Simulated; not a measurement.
**Debugging a calculation of AlCu**

The input below was meant for crystalline AlCu, with PBE, plane waves and PAW.

```yaml
crystal:
  lattice:
    - [6.0326693261, -2.0525, 0.0]
    - [6.0326693261, 2.0525, 0.0]
    - [-3.9605040429, 0.0, 5.6660371475]
  atoms:
    - { symbol: Al, position: [0.5363844351, 0.4884982138, 0.4979396709] }
    - { symbol: Al, position: [0.1427263055, 0.1751063924, 0.868630463] }
    - { symbol: Al, position: [0.8519405157, 0.8213518825, 0.1112557459] }
    - { symbol: Al, position: [0.3538851156, 0.398012956, 0.7987768183] }
    - { symbol: Al, position: [0.6300642923, 0.634844876, 0.2586423653] }
    - { symbol: Cu, position: [0.0759171563, -0.077360618, -0.0315125455] }
    - { symbol: Cu, position: [0.2501299965, 0.2499714766, 0.2811876279] }
    - { symbol: Cu, position: [0.7710618873, 0.7007123088, 0.6907632982] }
    - { symbol: Cu, position: [0.1159940625, 0.1130653291, 0.4344938043] }
    - { symbol: Cu, position: [0.876835328, 0.8990153393, 0.5359478426] }
basis:
  ecutwfc: 420
kpoints:
  mp_grid: { grid: [6, 6, 6] }
hamiltonian:
  xc: pbe
scf:
  occupations: { method: gaussian, width: 0.1 }
output:
  forces: true
  stress: true
  eigenvalues: true
relax:
  adjacent_minimum: "off"
  f_tol: 0.005
  max_steps: 3
  cell: { stress_tol: 0.05 }
```

Command:

```bash
dft run input.yaml --threads 2 --pin off --max-ram 5120MiB --backend cpu --events-out ev --progress --plain --runs-dir out
```

The program printed (HF is the Harris–Foulkes energy, dr2 the density residual in eV):

```text
Basis set: ecut = 420 eV, 2765 PW (Γ), exchange–correlation on 90×90×96 points (8 copies of the dense FFT grid, shifted against one another)
Bands: 66, of which v1, the nominal top of the filled ones, is band 55 counted from 1 (54 counted from 0)
Symmetry: 1 space group operations
Space group: P1 (ITA 1), of the structure as read, at distance tolerance 5.2e-5 Å
k-points: 112 of 216 (time reversal used)
Initial density: superposition of atomic densities, corrected by the library's trained network
SCF iter   1: HF=-35813.850710 eV  Δρ=2.73e-3  dr2=9.57e-3
SCF iter   2: HF=-35813.850637 eV  Δρ=1.27e-3  dr2=2.70e-3
SCF iter   3: HF=-35813.850531 eV  Δρ=8.26e-4  dr2=1.25e-3
SCF iter   4: HF=-35813.850353 eV  Δρ=1.77e-4  dr2=1.38e-4
   ...
SCF 1 converged in 9 iterations: F = -35813.850286 eV  dr2 = 4.23e-8
relax step   1: F+E_penalty+E_count = -35813.85028590 eV  Δ(F+E_penalty+E_count) = +0.000e0 eV  max|allowed force component| = 3.996e0 eV/Å  Δτ_max = 0.0000 Å  P = +5.906 GPa  Ω = 140.314 Å³  (9 SCF iters, dr2 threshold 1.00e-7 eV, accepted)
Crystal: 10 atoms, lattice volume = 138.524 Å³
Basis set: ecut = 420 eV, 2711 PW (Γ), exchange–correlation on 90×90×96 points (8 copies of the dense FFT grid, shifted against one another)
Initial density: handed on by an earlier stage of this run
SCF 2 converged in 9 iterations: F = -35815.009444 eV  dr2 = 1.54e-7
relax step   2: F+E_penalty+E_count = -35815.00944370 eV  Δ(F+E_penalty+E_count) = -1.159e0 eV  max|allowed force component| = 1.833e0 eV/Å  Δτ_max = 0.1281 Å  P = +3.741 GPa  Ω = 138.524 Å³  energy of the carried Pulay correction = +8.892e-4 eV  (9 SCF iters, dr2 threshold 1.00e-6 eV, accepted)
Crystal: 10 atoms, lattice volume = 141.203 Å³
Basis set: ecut = 420 eV, 2775 PW (Γ), exchange–correlation on 90×90×96 points (8 copies of the dense FFT grid, shifted against one another)
SCF iter  11: HF=-35815.538536 eV  Δρ=2.19e-6  dr2=4.37e-9
SCF iter  12: HF=-35815.538536 eV  Δρ=4.72e-7  dr2=3.32e-10
SCF iter  13: F=-35815.538536 eV  HF=-35815.538536 eV  Δρ=1.57e-7  dr2=5.07e-11
SCF 3 converged in 13 iterations: F = -35815.538536 eV  dr2 = 5.07e-11
relax step   3: F+E_penalty+E_count = -35815.53853569 eV  Δ(F+E_penalty+E_count) = -5.291e-1 eV  max|allowed force component| = 4.429e-1 eV/Å  Δτ_max = 0.2000 Å  P = +0.040 GPa  Ω = 141.203 Å³  energy of the carried Pulay correction = -4.372e-4 eV  (13 SCF iters, accepted)
Step failed. What follows is not a result of the run: it is the report of the last solve that finished, which converged after 13 SCF iterations.
Free energy (F): -35815.538536 eV
E sigma→0 (E₀):  -35815.531836 eV
Entropy (-TS):   -0.013400 eV (-1.340 meV/atom)
Fermi energy:    11.906991 eV
--- Forces (eV/Å), atoms counted from 1 ---
  atom   1  Al    -0.21766132     0.06938499    -0.06722920
  atom   2  Al     0.05629780    -0.03970592    -0.08806961
  atom   3  Al    -0.01793850     0.02030848     0.05210853
  atom   4  Al     0.00057668    -0.44292664    -0.19644546
  atom   5  Al    -0.01147502    -0.07652329    -0.17272085
  atom   6  Cu     0.04019117     0.40422617     0.24351159
  atom   7  Cu     0.15753712     0.02326229    -0.03720692
  atom   8  Cu     0.10897119     0.18974142     0.20567235
  atom   9  Cu    -0.11492977    -0.07355318    -0.01949804
  atom  10  Cu    -0.00156992    -0.07421504     0.07987797
--- Stress (GPa, compression-positive) ---
        0.031446       0.460136       0.815579
        0.460136       0.327760       0.272521
        0.815579       0.272521      -0.475745
  P = ⅓ Tr σ = -0.0388 GPa (-0.388 kbar)
```

Problem. What is wrong, and how is it cured?

Solution. The fault is a relaxation cut at too few steps. Forces or stress still stood over their tolerances at the last step allowed. The cure is more steps.

Mended input, as a difference:

```diff
 relax:
-  max_steps: 3
+  max_steps: 100
```

The mended run converges, with a pressure of 0.00 GPa, a largest force of 0.001 eV/Å, no gap.

The mended run took 3 min on 2 threads of Intel(R) Xeon(R) 6975P-C (Granite Rapids) (shared host), peak memory 1 GiB.